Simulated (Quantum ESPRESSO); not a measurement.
Here is a Quantum ESPRESSO 7.5 calculation.

pw.in

```
&CONTROL
  calculation = 'vc-relax'
  prefix = 'pwscf'
  outdir = './tmp'
  pseudo_dir = './pseudo'
  tprnfor = .true.
  tstress = .true.
  disk_io = 'low'
  nstep = 40
  forc_conv_thr = 0.0004
  etot_conv_thr = 1d-05
/
&SYSTEM
  ibrav = 0
  nat = 2
  ntyp = 2
  ecutwfc = 45
  ecutrho = 360
  nbnd = 21
  input_dft = 'sla+pw+psx+psc+vv10'
  occupations = 'smearing'
  smearing = 'fd'
  degauss = 0.00367493
/
&ELECTRONS
  conv_thr = 4d-10
  electron_maxstep = 120
  mixing_beta = 0.5
/
&IONS
  ion_dynamics = 'bfgs'
/
&CELL
  cell_dynamics = 'bfgs'
  press = 0
  press_conv_thr = 0.3
/
ATOMIC_SPECIES
Rh   102.9055 rh_pbesol_v1.4.uspp.F.UPF
Nb    92.9064 nb_pbesol_v1.uspp.F.UPF
CELL_PARAMETERS angstrom
   2.8420000000    0.0000000000    0.0000000000
   0.0000000000    2.8420000000    0.0000000000
   0.0000000000    0.0000000000    3.8090000000
ATOMIC_POSITIONS crystal
Rh     0.5000000000    0.5000000000    0.5000000000
Nb     0.0000000000    0.0000000000    0.0000000000
K_POINTS automatic
9 9 7 0 0 0
```

Potentials or basis: GBRV 1.5 PBEsol.

Command:

```sh
$ OMP_NUM_THREADS=1 mpirun -n 2 pw.x -nk 2 -in pw.in > pw.out
```

Estimate the relaxed volume.

15.01 Å³/atom.

What does it give for the band gap on the k mesh?

None (metal or under the smearing width).

Predict the relaxed cell.

a = 2.803 Å, b = 2.803 Å, c = 3.820 Å, α = 90.00°, β = 90.00°, γ = 90.00°.

Predict the space group after relaxing (to 0.05 Å).

P4/mmm (No. 123).

The path:
```
step  energy change (eV)  largest force (eV/Å)  pressure (GPa)  volume (Å³)
   1              0.0000                0.0000           -5.88        30.77
   2             -0.0153                0.0000            1.55        29.85
   3             -0.0174                0.0000            0.19        30.00
   4             -0.0180                0.0000           -0.13        30.03
   5             -0.0181                0.0000           -0.02        30.01
```

Caveat: rVV10's parameter b was fitted to another functional; pairwise dispersion overbinds metals, which lowers pressure and volume.

Cost: the Quantum ESPRESSO run behind this (2 atoms in its input) took 59 s of wall time on 2 MPI ranks of Arm Neoverse V2. The host was shared with other jobs.
